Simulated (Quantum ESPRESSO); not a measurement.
TaIn2Se2 in Quantum ESPRESSO: the effect of functional

The system is TaIn2Se2, a slab with vacuum.

```
In Se Ta
1.0
     3.44098    0.00000    0.00000
    -1.72049    2.97998    0.00000
     0.00000    0.00000   24.34790
In Se Ta
2 2 1
Cartesian
  0.0000 1.9867 7.5000
  0.0000 1.9867 16.8479
  0.0000 1.9867 10.5187
  0.0000 1.9867 13.8292
  1.7205 0.9933 12.1739
```

Alike in all runs:

| Item | Value |
| --- | --- |
| Program | Quantum ESPRESSO 7.5 |
| Task | work function |
| Potentials or basis | SG15 PBE 1.2 |
| Cutoff | 1020 eV |
| Density cutoff | 4082 eV |
| k mesh | 7 × 7 × 1 |
| Occupations | fermi-dirac, width 0.05 eV |
| Spin | no spin polarisation |

```tsv
functional	largest force (eV/Å)	work function (eV)
LDA	?	?
PBEsol	0.34	3.63
RPBE	0.66	3.36
revPBE	0.62	3.38
AM05	0.30	3.51
rev-vdW-DF2	0.34	3.72
PW91	0.45	3.57
```

Problem. What does the run with functional LDA give?

Solution. Largest force 0.41 eV/Å; work function 3.87 eV.

Caveats: the potentials were made for another functional, which shifts forces and pressure.

Runs at the PBE level aren't shown here.

Timing: 7 timed runs behind this needed 94 s to 4.9 min of wall time each (median 1.7 min), on 2 MPI ranks of Arm Neoverse V2. The hosts were shared with other jobs, which can slow a run.
